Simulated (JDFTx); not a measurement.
Crystal: BeCo.

```xyz
2
Lattice="2.6060 0.0000 0.0000 0.0000 2.6060 0.0000 0.0000 0.0000 2.6060" Properties=species:S:1:pos:R:3 pbc="T T T"
Co    1.3030    1.3030    1.3030
Be    0.0000    0.0000    0.0000
```

- Program: JDFTx 1.7.0 (patched build)
- Task: single point
- Functional: PBE
- Potentials or basis: PseudoDojo-SR-PBE-0.5-standard
- Cutoff: 1306 eV
- Density cutoff: 10449 eV
- k mesh: 10 × 10 × 10
- Occupations: fermi-dirac, width 0.05 eV
- Spin: collinear spin, ferromagnetic start
- Starting moments: [2.0, 0.0] μB

On this cell: pressure -2.2 GPa; largest force zero by symmetry; net moment 0.48 μB per cell; site moments Co +0.52; Be -0.01 μB; band gap on the k mesh none (metal or under the smearing width).

The same run follows on a disturbed copy (atoms moved at random, drawn with an rms of 0.05 Å):

```xyz
2
Lattice="2.6060 0.0000 0.0000 0.0000 2.6060 0.0000 0.0000 0.0000 2.6060" Properties=species:S:1:pos:R:3 pbc="T T T"
Co    1.2954    1.3129    1.3238
Be   -0.0253   -0.0010   -0.0291
```

Problem. What does the disturbed cell give?

Solution. The energy (extrapolated to zero smearing) moves by +5.5 meV/atom; pressure -2.0 GPa; largest force 0.409 eV/Å; net moment 0.48 μB per cell; site moments Co +0.51; Be -0.01 μB; band gap on the k mesh none (metal or under the smearing width).

Forces on the atoms (eV/Å):
```
Co  -0.135 -0.082 -0.377
Be   0.134  0.083  0.377
```

Stress tensor (GPa, compression positive):
```
-1.91  0.03  0.14
 0.03 -1.89  0.09
 0.14  0.09 -2.12
```

Of two timed runs behind this (PBE single point; inputs of 2 atoms), the shorter took 92 s of wall time and the longer 13 min, on one thread of Intel Xeon Platinum 8488C (Sapphire Rapids). Launch command: `jdftx -c 1 -i BeCo.in -o BeCo.out`. The hosts were shared, so the times are rough.
